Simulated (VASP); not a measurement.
**ZnCl2 in VASP: one cell, several levels of theory**

What does VASP give for the known phase of ZnCl2 with 3 atoms a cell, under -1.7 % biaxial strain in x and y, free along z, the cell held fixed? Runs: PBE, r2SCAN. The results are then set beside those of the unnamed code for the same cell.

The COD entry's cell or inner coordinates are ideal or old and differ from later refinements, so a difference from it is no clean test against experiment.

The runs shown are made with VASP 6.6.1. PAW datasets, plane waves. Calculated at 0 K for a non-magnetic cell.

## Step 1: The structure to begin with

The cell comes from an earlier relaxation with r2SCAN+rVV10 in another program, then strained, with the atoms relaxed again.

Space group R-3m (No. 166), trigonal; a = 3.474 Å, c = 17.617 Å in the conventional setting, 20.46 Å³ an atom. Zn has 6 Cl at 2.44 Å; Cl has 3 Zn at 2.44 Å.

Structure file:

```cif
data_structure
_symmetry_space_group_name_H-M 'P 1'
_symmetry_Int_Tables_number 1
_cell_length_a 6.2053
_cell_length_b 6.2053
_cell_length_c 6.2053
_cell_angle_alpha 32.509
_cell_angle_beta 32.509
_cell_angle_gamma 32.509
_cell_volume 61.37
loop_
_atom_site_label
_atom_site_type_symbol
_atom_site_fract_x
_atom_site_fract_y
_atom_site_fract_z
_atom_site_occupancy
Zn1 Zn 0.00000 0.00000 0.00000 1
Cl1 Cl 0.25460 0.25460 0.25460 1
Cl2 Cl 0.74540 0.74540 0.74540 1
```

## Step 2: PBE at this geometry

Contents of INCAR:

```
ENCUT = 520.000000
SIGMA = 0.020000
EDIFF = 1.00e-07
GGA = PE
PREC = Accurate
IBRION = -1
ISIF = 2
ISMEAR = -1
NBANDS = 20
NELM = 120
NSW = 0
LASPH = .TRUE.
LCHARG = .FALSE.
LWAVE = .FALSE.
LREAL = .FALSE.
```

Contents of KPOINTS:

```
KPOINTS created by Atomic Simulation Environment
0
Gamma
8 8 8
0 0 0
```

Contents of KPOINTS_OPT:

```
special points
10
Reciprocal
0.0000000000 0.0000000000 0.0000000000 1
0.5000000000 0.5000000000 0.5000000000 1
0.8127662970 0.1872337030 0.5000000000 1
0.5000000000 -0.1872337030 0.1872337030 1
0.5000000000 0.0000000000 0.0000000000 1
0.3436168515 -0.3436168515 0.0000000000 1
0.6563831485 0.0000000000 0.3436168515 1
0.5000000000 0.0000000000 0.5000000000 1
0.4479170000 0.4895830000 0.4895830000 1
0.0000000000 0.5000000000 0.5000000000 1
```

Contents of POSCAR:

```
Zn Cl
 1.0000000000000000
     1.7368721530651425    1.0027836051201255    5.8722851096999999
    -1.7368721530651425    1.0027836051201255    5.8722851096999999
     0.0000000000000000   -2.0055672102402498    5.8722851096999999
 Zn  Cl
   1   2
Cartesian
  0.0000000000000000 -0.0000000000000000  0.0000000000000000
 -0.0000000000000000  0.0000000000000003  4.4853086439910266
  0.0000000000000001  0.0000000000000012 13.1315466851089759
```

Potentials: the recommended PBE PAW datasets, 26 valence electrons in the neutral cell.

Launch:

```bash
$ mpirun -np 1 vasp_std
```

Printed to the terminal (iteration lines stand in OSZICAR):

```text
POSCAR found type information on POSCAR ZnCl
 POSCAR found :  2 types and       3 ions
 LDA part: xc-table for (Slater+PW92), standard interpolation
 POSCAR, INCAR and KPOINTS ok, starting setup
 FFT: planning ... GRIDC
 FFT: planning ... GRID_SOFT
 FFT: planning ... GRID
 WAVECAR not read
 entering main loop
 Start KPOINTS_OPT (optional k-point list driver)
k-point batch [1-10\10]
```

OSZICAR:

```text
N       E                     dE             d eps       ncg     rms          rms(c)
DAV:   1     0.196826752959E+03    0.19683E+03   -0.12801E+04  2616   0.144E+03
DAV:   2     0.114154905317E+02   -0.18541E+03   -0.17569E+03  2836   0.316E+02
DAV:   3    -0.800100064408E+01   -0.19416E+02   -0.19281E+02  3072   0.103E+02
DAV:   4    -0.839792685284E+01   -0.39693E+00   -0.39638E+00  3164   0.154E+01
DAV:   5    -0.840428869087E+01   -0.63618E-02   -0.63611E-02  3112   0.198E+00    0.806E+00
DAV:   6    -0.794910088455E+01    0.45519E+00   -0.74040E-01  3320   0.335E+01    0.596E+00
DAV:   7    -0.792463232743E+01    0.24469E-01   -0.47270E-01  2948   0.492E+00    0.245E+00
DAV:   8    -0.792282941342E+01    0.18029E-02   -0.52608E-02  3424   0.367E+00    0.456E-01
DAV:   9    -0.792223939606E+01    0.59002E-03   -0.96696E-03  3228   0.288E+00    0.155E-01
DAV:  10    -0.792227591270E+01   -0.36517E-04   -0.13813E-03  3756   0.598E-01    0.476E-02
DAV:  11    -0.792231729217E+01   -0.41379E-04   -0.20848E-04  3172   0.378E-01    0.281E-02
DAV:  12    -0.792232388548E+01   -0.65933E-05   -0.15693E-04  3444   0.286E-01    0.163E-02
DAV:  13    -0.792232311488E+01    0.77060E-06   -0.11671E-05  3344   0.668E-02    0.645E-03
DAV:  14    -0.792232314227E+01   -0.27397E-07   -0.33757E-06  3404   0.301E-02    0.417E-03
DAV:  15    -0.792232313222E+01    0.10054E-07   -0.83637E-07  2988   0.660E-03
   1 F= -.79223231E+01 E0= -.79223231E+01  d E =-.350377E-11
       N       E                     dE             ncg
DAV:   1     0.321584747142E+04   -0.64888E+04      400
DAV:   2     0.138991150533E+04   -0.18259E+04      428
DAV:   3     0.120449356273E+04   -0.18542E+03      484
DAV:   4     0.120089763772E+04   -0.35959E+01      456
DAV:   5     0.120084125068E+04   -0.56387E-01      528
DAV:   6     0.120084015985E+04   -0.10908E-02      460
DAV:   7     0.120084012325E+04   -0.36596E-04      520
DAV:   8     0.120084012187E+04   -0.13804E-05      460
DAV:   9     0.120084012182E+04   -0.46455E-07      416
```

The lines after F= are the extra pass for the points of KPOINTS_OPT, at fixed density; their E is not a total energy.

OUTCAR, selected sections:

```text
k-points           NKPTS =     65   k-points in BZ     NKDIM =     65   number of bands    NBANDS=     20

   NELECT =      26.0000    total number of electrons

   dimension x,y,z NGX =    48 NGY =   48 NGZ =   48
   dimension x,y,z NGXF=    96 NGYF=   96 NGZF=   96

  energy-cutoff  :      520.00
  volume of cell :       61.37
      direct lattice vectors                 reciprocal lattice vectors
     1.736872153  1.002783605  5.872285110     0.287873808  0.166204020  0.056763820
    -1.736872153  1.002783605  5.872285110    -0.287873808  0.166204020  0.056763820
     0.000000000 -2.005567210  5.872285110     0.000000000 -0.332408041  0.056763820

 k-points in reciprocal lattice and weights: KPOINTS created by Atomic Simulation Env
   0.00000000  0.00000000  0.00000000       0.002
   0.12500000  0.00000000  0.00000000       0.012
   0.25000000  0.00000000  0.00000000       0.012
   0.37500000  0.00000000 -0.00000000       0.012
   0.50000000  0.00000000  0.00000000       0.006
   0.12500000  0.12500000  0.00000000       0.012
   0.25000000  0.12500000  0.00000000       0.023
   0.37500000  0.12500000  0.00000000       0.023
[... 57 more k-points ...]

 E-fermi :   1.1839

 k-point     1 :       0.0000    0.0000    0.0000
  band No.  band energies     occupation
      1     -13.9113      2.00000
      2     -12.8898      2.00000
      3      -4.6129      2.00000
      4      -4.4382      2.00000
      5      -4.4382      2.00000
      6      -3.9622      2.00000
      7      -3.9622      2.00000
      8      -2.9298      2.00000
      9       0.2492      2.00000
     10       0.2492      2.00000
     11       0.2682      2.00000
     12       0.6515      2.00000
     13       0.6515      2.00000
     14       5.1144      0.00000
     15       7.3687      0.00000
     16      10.0739      0.00000
     17      10.0739      0.00000
     18      12.0108      0.00000
     19      12.9970      0.00000
     20      13.0047      0.00000

 k-point     2 :       0.1250    0.0000    0.0000
  band No.  band energies     occupation
      1     -13.7929      2.00000
      2     -12.8474      2.00000
      3      -4.5158      2.00000
      4      -4.4278      2.00000
      5      -4.4104      2.00000
      6      -3.9889      2.00000
      7      -3.9704      2.00000
      8      -2.9246      2.00000
      9      -0.4416      2.00000
     10       0.0520      2.00000
     11       0.0884      2.00000
     12       0.3399      2.00000
     13       0.6207      2.00000
     14       5.7211      0.00000
     15       8.0285      0.00000
     16       9.2980      0.00000
     17      10.3858      0.00000
     18      12.0868      0.00000
     19      12.5479      0.00000
     20      13.1078      0.00000

 k-point     3 :       0.2500    0.0000    0.0000
  band No.  band energies     occupation
      1     -13.4769      2.00000
      2     -12.7511      2.00000
      3      -4.4509      2.00000
      4      -4.3623      2.00000
      5      -4.2207      2.00000
      6      -4.1006      2.00000
      7      -3.9608      2.00000
      8      -2.9489      2.00000
      9      -1.5560      2.00000
     10      -0.8651      2.00000
     11      -0.3806      2.00000
     12       0.2616      2.00000
     13       0.5305      2.00000
     14       6.2924      0.00000
     15       8.3416      0.00000
     16       9.8368      0.00000
     17      10.9174      0.00000
     18      11.1040      0.00000
     19      11.8112      0.00000
     20      12.9176      0.00000

 k-point     4 :       0.3750    0.0000   -0.0000
  band No.  band energies     occupation
      1     -13.0848      2.00000
      2     -12.6900      2.00000
      3      -4.4910      2.00000
      4      -4.3528      2.00000
      5      -4.2750      2.00000
      6      -3.9761      2.00000
      7      -3.8933      2.00000
      8      -3.0392      2.00000
      9      -2.4205      2.00000
     10      -1.3399      2.00000
     11      -0.7876      2.00000
     12       0.0753      2.00000
     13       0.4390      2.00000
     14       5.9447      0.00000
     15       8.4375      0.00000
     16      10.1390      0.00000
     17      10.5982      0.00000
     18      11.0961      0.00000
     19      11.5529      0.00000
     20      13.0149      0.00000

 k-point     5 :       0.5000    0.0000    0.0000
  band No.  band energies     occupation
      1     -12.8160      2.00000
      2     -12.7562      2.00000
      3      -4.6639      2.00000
      4      -4.3597      2.00000
      5      -4.2381      2.00000
      6      -3.8475      2.00000
      7      -3.8470      2.00000
      8      -3.0622      2.00000
      9      -2.8648      2.00000
     10      -1.2920      2.00000
     11      -0.9545      2.00000
     12      -0.0903      2.00000
     13       0.4022      2.00000
     14       5.7297      0.00000
     15       8.3620      0.00000
     16       9.9624      0.00000
     17      10.2425      0.00000
     18      11.0931      0.00000
     19      12.2307      0.00000
     20      12.9364      0.00000

 k-point     6 :       0.1250    0.1250    0.0000
  band No.  band energies     occupation
      1     -13.7873      2.00000
      2     -12.8553      2.00000
      3      -4.4984      2.00000
      4      -4.4360      2.00000
      5      -4.4104      2.00000
      6      -3.9892      2.00000
      7      -3.9701      2.00000
      8      -2.9097      2.00000
      9      -0.4792      2.00000
     10       0.0315      2.00000
     11       0.0345      2.00000
     12       0.4019      2.00000
     13       0.6443      2.00000
     14       5.7497      0.00000
     15       7.9999      0.00000
     16       9.2554      0.00000
     17      10.4201      0.00000
     18      12.2266      0.00000
     19      12.5064      0.00000
     20      12.9652      0.00000

 k-point     7 :       0.2500    0.1250    0.0000
  band No.  band energies     occupation
      1     -13.5656      2.00000
      2     -12.7902      2.00000
      3      -4.4323      2.00000
      4      -4.3853      2.00000
      5      -4.3071      2.00000
      6      -4.0267      2.00000
      7      -3.9892      2.00000
      8      -2.9163      2.00000
      9      -1.1397      2.00000
     10      -0.8990      2.00000
     11      -0.0977      2.00000
     12       0.2832      2.00000
     13       0.4853      2.00000
     14       6.3361      0.00000
     15       8.7223      0.00000
     16       9.0316      0.00000
     17      10.6007      0.00000
     18      11.6283      0.00000
     19      12.1958      0.00000
     20      12.8927      0.00000

 k-point     8 :       0.3750    0.1250    0.0000
  band No.  band energies     occupation
      1     -13.2088      2.00000
      2     -12.7060      2.00000
      3      -4.3959      2.00000
      4      -4.3914      2.00000
      5      -4.1501      2.00000
      6      -4.0953      2.00000
      7      -3.9533      2.00000
      8      -3.0325      2.00000
      9      -1.9081      2.00000
     10      -1.4723      2.00000
     11      -0.6222      2.00000
     12      -0.0652      2.00000
     13       0.4380      2.00000
     14       6.3322      0.00000
     15       9.0711      0.00000
     16       9.9737      0.00000
     17      10.3262      0.00000
     18      10.9457      0.00000
     19      12.1033      0.00000
     20      12.1918      0.00000

 k-point     9 :       0.5000    0.1250    0.0000
  band No.  band energies     occupation
      1     -12.8710      2.00000
      2     -12.7024      2.00000
      3      -4.5367      2.00000
      4      -4.3694      2.00000
      5      -4.2221      2.00000
      6      -3.9375      2.00000
      7      -3.8866      2.00000
      8      -3.1209      2.00000
      9      -2.5661      2.00000
     10      -1.4319      2.00000
     11      -1.1714      2.00000
     12      -0.0211      2.00000
     13       0.2198      2.00000
     14       6.0386      0.00000
     15       9.0351      0.00000
     16       9.8409      0.00000
     17      10.4347      0.00000
     18      10.7096      0.00000
     19      12.2108      0.00000
     20      12.9397      0.00000

 k-point    10 :      -0.3750    0.1250    0.0000
  band No.  band energies     occupation
      1     -12.8921      2.00000
      2     -12.6802      2.00000
      3      -4.5363      2.00000
      4      -4.3658      2.00000
      5      -4.2030      2.00000
      6      -3.9381      2.00000
      7      -3.8845      2.00000
      8      -3.1027      2.00000
      9      -2.6044      2.00000
     10      -1.4989      2.00000
     11      -1.1887      2.00000
     12      -0.0518      2.00000
     13       0.3375      2.00000
     14       6.0378      0.00000
     15       8.9215      0.00000
     16      10.0248      0.00000
     17      10.4954      0.00000
     18      10.7297      0.00000
     19      12.0768      0.00000
     20      13.0807      0.00000

[... the tables of k-points 11 to 65 left out ...]

  Total        1.9834987      1.9834987      1.1860022      0.0000000      0.0000000      0.0000000
  in kB       51.7856028     51.7856028     30.9643973      0.0000000      0.0000000      0.0000000
  external PRESSURE =      44.8452009 kB  Pullay stress =       0.0000000 kB

 POSITION                                       TOTAL-FORCE (eV/Angst)
 -----------------------------------------------------------------------------------
      0.00000      0.00000      0.00000         0.000000      0.000000     -0.000000
      0.00000      0.00000      4.48531         0.000000     -0.000000     -0.146048
      0.00000      0.00000     13.13155         0.000000      0.000000      0.146048
 -----------------------------------------------------------------------------------
    total drift:                                0.000000      0.000000     -0.000000

  FREE ENERGIE OF THE ION-ELECTRON SYSTEM (eV)
  ---------------------------------------------------
  free  energy   TOTEN  =        -7.9223231322 eV

  energy  without entropy=       -7.9223231322  energy(sigma->0) =       -7.92232313
```

Hardware: 1 MPI rank of Intel Xeon Platinum 8488C, shared host.

The levels at the points of KPOINTS_OPT are read from vasprun.xml.

Levels at the named points, in eV from the top of band v (v: the last filled band by count, c: the next):

```csv
point,v−1,v,c,c+1
Γ,-0.07,-0.07,4.39,6.64
T,0.00,0.00,5.48,6.74
H_2,-0.67,-0.61,5.41,8.10
H_0,-0.67,-0.61,5.41,8.10
L,-0.82,-0.32,5.00,7.64
S_0,-0.67,-0.62,5.44,8.28
S_2,-0.67,-0.62,5.44,8.28
```

PBE gives an indirect gap of 4.36 eV, from (0.45, 0.49, 0.49) to F; the least direct gap is 4.46 eV. The pressure is 4.48 GPa, and the largest force is 0.146 eV/Å, on atom 2 (Cl).

(Part 1 of 2 ends here.)

Wall time of the runs with 3 atoms in the input: PBE single point, 3.7 min; r2SCAN single point, 15 min. They ran on one MPI rank of Intel Xeon Platinum 8488C. This isn't a like-for-like benchmark. The machines were shared with other jobs.
